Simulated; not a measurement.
## Zone-centre modes in AlWO₄

The calculation used an electronic-structure code, DFT PBEsol, scalar-relativistic, plane waves, PAW. Settings: plane waves to 420 eV, k-mesh 10×10×16 (Γ-centred), Gaussian smearing 0.15 eV. Spin–orbit coupling is left out, which can shift energies with elements as heavy as these. No spin polarisation.

The undisturbed cell (relaxed at this level; it needn't be the usual structure):

```
Al W O
1.0
     3.17488   -3.32557    0.00000
     3.17488    3.32557    0.00000
     0.00000    0.00000    2.81489
Al W O
1 1 4
Direct
  0.50000 0.50000 0.00000
  0.00000 0.00000 0.50000
  0.30081 0.30081 0.50000
  0.69919 0.69919 0.50000
  0.78602 0.21398 0.00000
  0.21398 0.78602 0.00000
```

Harmonic modes by finite displacements of 0.02 Å, without the LO–TO term.

(1) At this geometry, is the structure stable against these modes?

(2) List the wavenumbers in cm⁻¹.

## Answers

(1) Yes: no mode is imaginary beyond 10 cm⁻¹, and only the three translations lie near zero.

(2) 0, 0, 0, 148, 178, 230, 341, 415, 431, 450, 453, 471, 520, 559, 583, 650, 731, 866.

Cost: 1 run of about 11 core-minutes, on Arm Neoverse V1 (shared hosts).